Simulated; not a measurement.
Runs of the program on CrAgS2. Symmetry: R3m, No. 160, trigonal system. The conventional cell has a = 3.497 Å, b = 3.497 Å, c = 20.481 Å, α = 90.00°, β = 90.00°, γ = 120.00°. Around Ag (site symmetry 3m) lie 4 S at 2.36 to 2.71 Å. Cr (site symmetry 3m) has 6 S at 2.39 to 2.45 Å as nearest neighbours. S (site symmetry 3m) has 3 Cr at 2.45 Å and 3 Ag at 2.71 Å as nearest neighbours. S (site symmetry 3m) is surrounded by 1 Ag at 2.36 Å and 3 Cr at 2.39 Å.

```tsv
task	level	potentials or basis	U	cutoff (eV)	smearing	points for each segment of the path	hubbard projectors	double counting	gap on the mesh (eV)	pressure (GPa)	moment (μB)	largest force (eV/Å)
Born charges and dielectric tensor	PBE	built-in PAW	-	420	gaussian 0.01 eV	-	-	-	0.75	-	3.00	-
band structure	LDA+U	built-in PAW	Ag d U = 3.5 eV, Cr d U = 1 eV	420	fermi-dirac 0.05 eV	14	ortho-atomic (the default)	fll (the default)	0.79	-5.3	3.00	0.75
band structure	LDA	built-in PAW	-	420	fermi-dirac 0.05 eV	14	-	-	(b)	-7.1	3.00	(a)
single point	PBE	built-in PAW	-	600	fermi-dirac 0.05 eV	-	-	-	0.75	(c)	3.00	0.54
band structure	PBE	JTH PAW	-	1380	fermi-dirac 0.05 eV	14	-	-	0.74	1.3	3.00	0.54
```

Alike in all rows: spin collinear, ferromagnetic start; cell as given; k mesh 9 × 9 × 9.

Q: Fill in the values left out.

A: (a) 0.64; (b) 0.43; (c) 1.1.

Caveats: a cell with one magnetic atom can't hold antiferromagnetic order, which such compounds often take; odd divisions of the mesh miss points on the zone boundary, where band edges often lie, so the gap on the mesh can be too wide (some runs); the PAW data sets come from PBE, with cores solved anew for the run's functional, which leaves a small shift of forces and pressure (some runs); the magnetic or orbital state may not be the lowest (some runs).

A k mesh can miss the band edges, and the runs leave out spin-orbit coupling on Ag.

The runs don't all hold the same shells in valence.

Run times: 5 timed runs behind this (inputs of 4 atoms) took 69 s to 15 min of wall time each (median 96 s), on 2 threads of Intel Xeon at 2.5 GHz (Skylake/Cascade Lake). For example: PBE single point, 69 s; LDA+U band structure, 77 s; LDA band structure, 96 s; PBE band structure, 6.4 min. Launch command: `dft run input.yaml --threads 2 --pin off --max-ram 5120MiB --backend cpu --events-out ev --progress --plain --runs-dir out`. This isn't a like-for-like benchmark. The hosts were shared, so the times are rough. The program was a development build.
